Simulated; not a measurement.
The following input was run with an electronic-structure code.

```yaml
crystal:
  lattice:
    - [1.6825913526, 0.9714445704, 5.1242459216]
    - [-1.6825913526, 0.9714445704, 5.1242459216]
    - [0.0, -1.9428891408, 5.1242459216]
  atoms:
    - { symbol: Ni, position: [0.0, 0.0, 0.0] }
    - { symbol: S, position: [0.5919827793, 0.5919827793, 0.5919827793] }
    - { symbol: S, position: [0.4080172207, 0.4080172207, 0.4080172207] }
basis:
  ecutwfc: 420
kpoints:
  mp_grid: { grid: [15, 15, 15] }
  band_path:
    path:
      - [[0.0, 0.0, 0.0], [0.5, 0.5, 0.5], [0.80937344, 0.19062656, 0.5]]
      - [[0.5, -0.19062656, 0.19062656], [0.5, 0.0, 0.0], [0.0, 0.0, 0.0], [0.34531328, -0.34531328, 0.0]]
      - [[0.65468672, 0.0, 0.34531328], [0.5, 0.0, 0.5], [0.0, 0.0, 0.0]]
    npoints: 14
hamiltonian:
  xc: pbesol
scf:
  occupations: { method: gaussian, width: 0.1 }
  n_extra_bands: 7
output:
  forces: true
  stress: true
  eigenvalues: true
  populations: true
  dos: { projected: true, de: 0.02, nscf_kmesh: { grid: [23, 23, 23] } }
  bader: true
  write_density: true
  write_potential: true
  elf: true
  volumetric_format: npy
```

Command:
```bash
dft run input.yaml --threads 1 --pin off --max-ram 2560MiB --backend cpu --events-out ev --progress --plain --runs-dir out
```

These are results of DFT PBEsol, scalar-relativistic, plane waves, PAW, not measurements.

Abridged output (iterations and final results):

```
SCF iter   1: F=—  HF=-7575.642457 eV  |F-HF|=—  |Δ(HF+E_count)|=         —  Δρ=7.19e-3  dr2=1.71e-2  ethr=1.77e-3  ⟨swp⟩=5.2  Hψ=36902  notcnv=0  defer=130
SCF iter   2: F=—  HF=-7575.643379 eV  |F-HF|=—  |Δ(HF+E_count)|=   9.22e-4  Δρ=1.04e-2  dr2=2.90e-2  ethr=5.69e-5  ⟨swp⟩=2.0  Hψ=17327  notcnv=0  defer=546
SCF iter   3: F=—  HF=-7575.636854 eV  |F-HF|=—  |Δ(HF+E_count)|=   6.53e-3  Δρ=2.33e-3  dr2=1.75e-3  ethr=5.69e-5  ⟨swp⟩=2.0  Hψ=13195  notcnv=0  defer=546
SCF iter   4: F=—  HF=-7575.636685 eV  |F-HF|=—  |Δ(HF+E_count)|=   1.69e-4  Δρ=8.42e-4  dr2=2.41e-4  ethr=5.85e-6  ⟨swp⟩=1.3  Hψ=7861  notcnv=0  defer=546
SCF iter   5: F=—  HF=-7575.636668 eV  |F-HF|=—  |Δ(HF+E_count)|=   1.76e-5  Δρ=3.71e-4  dr2=4.59e-5  ethr=8.02e-7  ⟨swp⟩=1.0  Hψ=7021  notcnv=0  defer=546
SCF iter   6: F=—  HF=-7575.636650 eV  |F-HF|=—  |Δ(HF+E_count)|=   1.78e-5  Δρ=7.69e-5  dr2=3.20e-6  ethr=1.53e-7  ⟨swp⟩=2.1  Hψ=9602  notcnv=0  defer=546
SCF iter   7: F=-7575.636650 eV  HF=-7575.636650 eV  |F-HF|=2.98e-8  |Δ(HF+E_count)|=   1.51e-7  Δρ=1.13e-5  dr2=3.75e-8  ethr=3.33e-10  ⟨swp⟩=11.6  Hψ=54452  notcnv=0
SCF 1 converged in 7 iterations: F = -7575.636650 eV  dr2 = 3.75e-8
SCF converged after 7 iterations
Free energy (F): -7575.636650 eV
Harris-Foulkes:  -7575.636650 eV  (|F-HF|=2.98e-8)
Internal energy: -7575.627529 eV  (E = F + TS)
E sigma→0 (E₀):  -7575.632089 eV
Entropy (-TS):   -0.009120 eV (-3.040 meV/atom)
Fermi energy:    8.992389 eV
--- Per-component energies (eV) ---
  E_band       = -440.771318
  E_kinetic    = 493.856363
  E_local      = -5788.871486  (includes V_loc(G=0)·N_el)
  E_nonlocal   = 691.551043
  E_hartree    = 2487.186910
  E_xc         = -276.351118
  E_vxc        = -283.630283  (∫ρ·V_xc dr)
  E_paw        = -2760.279490  (= ΣΔE_a)
  E_vpaw       = -528.051843  (= ΣTr[D̂ρ^β])
  E_aug_tail   = 0.000472  (compensation charges beyond the density's cutoff)
  E_ewald      = -2423.041412
  E_core_change = 0.321187  (= ΣΔE_core)
  E_smearing   = -0.009120  (= −TS)
--- Forces (eV/Å), atoms counted from 1 ---
  atom   1  Ni     0.00000000     0.00000000     0.00000000
  atom   2  S      0.00000000     0.00000000     0.29230415
  atom   3  S      0.00000000     0.00000000    -0.29230415
--- Stress (GPa, compression-positive) ---
       -1.821791       0.000000       0.000000
        0.000000      -1.821791       0.000000
        0.000000       0.000000      -1.746614
  P = ⅓ Tr σ = -1.7967 GPa (-17.967 kbar)
--- Band table (eV; the first three rows and the last of 344) ---
  k-point 0: bands = ["-94.9366", "-55.5037", "-55.5037", "-55.4042", "-6.5987", "-3.4806", "2.1998", "4.1290", "4.1290", "6.2298", "6.2298", "6.9919", "8.0952", "8.0952", "9.5824", "10.5227", "10.5227", "15.1989", "15.2243", "16.6622", "16.6622", "19.2258"]
  k-point 1: bands = ["-94.9366", "-55.5039", "-55.5038", "-55.4042", "-6.5411", "-3.4705", "2.2591", "4.0859", "4.1507", "6.1526", "6.1815", "6.9246", "7.9227", "8.0822", "9.6382", "10.3114", "10.4506", "15.4116", "15.5208", "16.4798", "16.8450", "18.8746"]
  k-point 2: bands = ["-94.9366", "-55.5046", "-55.5039", "-55.4041", "-6.3711", "-3.4438", "2.4299", "3.9682", "4.2124", "5.8364", "6.0588", "6.7482", "7.6165", "8.0200", "9.7511", "9.8230", "10.2796", "15.4759", "16.1167", "16.5920", "17.3471", "18.2722"]
  k-point 343: bands = ["-94.9366", "-55.5039", "-55.5038", "-55.4042", "-6.1261", "-4.4369", "3.9518", "4.0887", "4.4859", "6.1721", "6.1977", "6.3793", "7.8346", "8.4562", "8.5085", "9.8790", "10.0806", "13.9886", "16.3221", "16.7300", "17.3172", "17.9516"]
--- Löwdin populations: 3 sites ---
  site symbol q [e]
     0     Ni     17.3191
     1      S      6.2088
     2      S      6.2088
  spilling = 0.008777 (of n_electrons = 30.000000)
--- Bader charges: 3 sites ---
  site symbol charge [e]  shift [e]
     0     Ni      0.5768     0.0005
     1      S     -0.2884     0.0002
     2      S     -0.2884     0.0002
  estimated error of the sums over rays = 5.8e-4 e
```

The run converged.

It took 79 s on 1 thread of Arm Neoverse V2, on a shared host, peak memory 0.91 GiB.

Spin polarisation was left out, and a magnetic state may lie lower.